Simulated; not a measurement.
Runs of the program on HfPRu. It takes space group P-62m (No. 189, hexagonal). Conventional cell: a = 6.398 Å, b = 6.398 Å, c = 3.767 Å, α = 90.00°, β = 90.00°, γ = 120.00°. Hf (site symmetry m2m) is surrounded by 5 P at 2.66 to 2.69 Å and 6 Ru at 2.86 to 2.99 Å. Ru (site symmetry m2m) is surrounded by 4 P at 2.46 Å and 2 Ru at 2.73 Å. Around P (site symmetry -62m) lie 6 Ru at 2.46 Å and 3 Hf at 2.66 Å. P (site symmetry -6) is surrounded by 3 Ru at 2.46 Å and 6 Hf at 2.69 Å. The cell comes from a database or a generator and needn't be the stable form of this composition.

| task | level | cell | k mesh | cutoff (eV) | points for each segment of the path | gap on the mesh (eV) | pressure (GPa) | relaxed volume (Å³/atom) | largest force (eV/Å) |
| --- | --- | --- | --- | --- | --- | --- | --- | --- | --- |
| band structure | PBEsol | as given | 5 × 5 × 7 | 420 | 10 | none | (b) | - | 0.12 |
| relaxation of cell and atoms | PBEsol | relaxed | 5 × 5 × 7 | 420 | - | none | 0.0 | 14.65 | - |
| relaxation of cell and atoms | r2SCAN | relaxed | 5 × 5 × 7 | 500 | - | none | 0.0 | 14.88 | 0.01 |
| relaxation of cell and atoms | LDA | relaxed | 5 × 5 × 7 | 420 | - | none | 0.0 | (a) | - |
| band structure | LDA | as given | 5 × 5 × 7 | 420 | 10 | none | -7.7 | - | 0.14 |
| single point | PBE0 | as given | 4 × 4 × 6 | 420 | - | none | - | - | 0.12 |
| single point | HSE06 | as given | 4 × 4 × 6 | 420 | - | none | - | - | (c) |
| band structure | r2SCAN | as given | 5 × 5 × 7 | 500 | 10 | none | 0.7 | - | 0.01 |

Alike in all rows: potentials or basis built-in PAW; no spin polarisation; smearing fermi-dirac 0.05 eV.

Estimate the missing entries.

(a) 14.36; (b) -3.1; (c) 0.09.

Caveats: the PAW data sets come from PBE, with cores solved anew for the run's functional, which leaves a small shift of forces and pressure; the plane-wave basis is chosen anew once the cell has moved, so the energies of steps on either side of that aren't comparable (some runs).

A k mesh can miss the band edges, and the runs leave out spin-orbit coupling on Hf, Ru.

A gap of «none» marks a metal or a gap under the smearing width.

Not every run made on this cell is shown here.

Run times: 8 timed runs behind this (inputs of 9 atoms) took 52 s to 1.7 min of wall time each (median 75 s), on 2 to 4 threads of various AMD EPYC, Arm Neoverse and Intel Xeon processors, plus one NVIDIA H100 GPU for 2 of the runs. For example: PBEsol band structure, 52 s on 4 threads; LDA band structure, 63 s on 4 threads; HSE06 single point, 70 s on one NVIDIA H100 GPU, with 2 threads; r2SCAN band structure, 80 s on 4 threads; r2SCAN cell relaxation, 96 s on 4 threads; LDA cell relaxation, 1.7 min on 4 threads. The times give a sense of scale, and aren't a controlled comparison. The hosts were shared, so the times are rough. The program was a development build.
